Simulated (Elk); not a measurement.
The cell is the one relaxed in the Materials Project (mp-2636), not relaxed further here; entries there can be hypothetical.

A run on GdMg: DFT, AM05, all-electron APW+lo, Dirac cores, scalar-relativistic bands (Elk 11.2.3 with local patches). The input:

```
tasks
  0
  110
  115
  15

xctype
  30

rgkmax
  8.0

gmaxvr
  16.0

lmaxapw
  10

lmaxo
  7

lmaxi
  3

nrmtscf
  2.0

nempty
  8

epspot
  1e-06

epsengy
  1e-05

maxscl
  120

hmaxvr
  6.0

lradstp
  4

swidth
  0.003

reducebf
  0.5

spinpol
  .true.

tforce
  .true.

sppath
  './'

avec
  7.23885265857 0.00000000000 0.00000000000
  0.00000000000 7.23885265857 0.00000000000
  0.00000000000 0.00000000000 7.23885265857

atoms
  2
  'Gd.in'
  1
  0.500000000000 0.500000000000 0.500000000000   0.000 0.000 -0.500
  'Mg.in'
  1
  0.000000000000 0.000000000000 0.000000000000   0.000 0.000 0.000

ngridk
  8 8 8
```

Sphere radii set in the species files: Gd 2.80, Mg 2.20 bohr.

Messages:

```
Error(init0): requested spin-polarised run with spin-unpolarised
 exchange-correlation functional
```

Task: Did this run give a result to trust?

Result: No result was made: Error(init0): requested spin-polarised run with spin-unpolarised exchange-correlation functional.

Run time: the Elk run behind this (2 atoms in its input) lasted 0.02 s of wall time on one thread (processor not recorded).
